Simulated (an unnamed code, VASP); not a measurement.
# Two plane-wave programs on TePb

Contents of INCAR:

```
SYSTEM = TePb
PREC = Accurate ; ENCUT = 520
EDIFF = 1E-7 ; ISMEAR = -5
SIGMA = 0.05 ; LREAL = .False.
LASPH = .True. ; NELM = 60
ALGO = Normal ; ISIF = 2
LWAVE = .False. ; LCHARG = .False.
GGA = B5 ; ALDAX = 1.0
AGGAX = 1.0 ; AGGAC = 1.0
ALDAC = 0.0 ; IVDW = 12
VDW_S6 = 1.0 ; VDW_S8 = 2.6996
VDW_A1 = 0.4298 ; VDW_A2 = 4.2359
NBANDS = 17
```

The input KPOINTS:

```
Automatic mesh
0
Gamma
  5 5 5
  0 0 0
```

POSCAR

```
TePb
1.0
    3.9810780000      0.0266980000      0.0076230000
    0.0266980000      4.0316180000     -0.0439470000
    0.0076230000     -0.0439470000      3.9950090000
Pb Te
1 1
Direct
    0.0000000000      0.0000000000      0.0000000000
    0.5000000000      0.5000000000      0.5000000000
```

The input input.yaml:

```yaml
crystal:
  lattice:
    - [3.981078, 0.026698, 0.007623]
    - [0.026698, 4.031618, -0.043947]
    - [0.007623, -0.043947, 3.995009]
  atoms:
    - { symbol: Pb, position: [0.0, 0.0, 0.0] }
    - { symbol: Te, position: [0.5, 0.5, 0.5] }
hamiltonian:
  xc: blyp
  pseudopotentials: { kind: paw, source: jth }
  dispersion: d3bj
kpoints:
  mp_grid: { grid: [5, 5, 5] }
scf:
  occupations: { method: tetrahedron }
  n_extra_bands: 6
output:
  forces: true
  stress: true
  dos: { projected: false, de: 0.05, nscf_kmesh: { grid: [8, 8, 8] } }
```

Change from the starting cell: cell strained at random at fixed volume.

Alike in both runs: functional BLYP; dispersion D3(BJ); k mesh 5 × 5 × 5; occupations tetrahedron; no spin polarisation.

|  | VASP | unnamed code |
| --- | --- | --- |
| version | VASP 6.6.1 | unnamed code |
| potentials or method | VASP PAW PBE potentials, release 64 (Pb_d, Te) | JTH PAW |
| plane-wave cutoff (eV) | 520 | 1800 |
| valence electrons in the cell | 20 | 20 |
| task | single point | density of states |

VASP gave:

- gap on the k mesh at the Fermi level (eV): none
- pressure (GPa): 0.3
- largest component of the traceless stress (GPa): 0.26
- dispersion energy (meV/atom): -1011.9

Question: Estimate the unnamed code's values.

Answer: gap on the k mesh at the Fermi level (eV): none; pressure (GPa): 0.2; largest component of the traceless stress (GPa): 0.27; dispersion energy (meV/atom): -1012.0.

A gap of «none» marks a metal or a gap that the smearing closes.

Caveats: pairwise dispersion overbinds metals, which lowers pressure and volume; the PAW data sets were made with another functional, which shifts forces and pressure a little (VASP); tetrahedron occupations give inexact forces and stress in metals (VASP); the potentials were made for another functional, which shifts forces and pressure (unnamed code); the density of states is complete only up to the lowest level of the last band computed (unnamed code); with tetrahedron occupations forces and stress needn't match the slope of the energy (unnamed code). Spin-orbit coupling is left out, which matters for the levels of Pb, Te.

Run times:

- unnamed code: 120 s of wall time on 1 thread of an Arm Neoverse N1, started by `dft run input.yaml --threads 1 --pin off --max-ram 2560MiB --backend cpu --events-out ev --progress --plain --runs-dir out`.

Each time is that of a single run on a host shared with other jobs, which can slow it. A time includes anything else that the run computed. The unnamed code was a development build. These times show the scale of the cost.
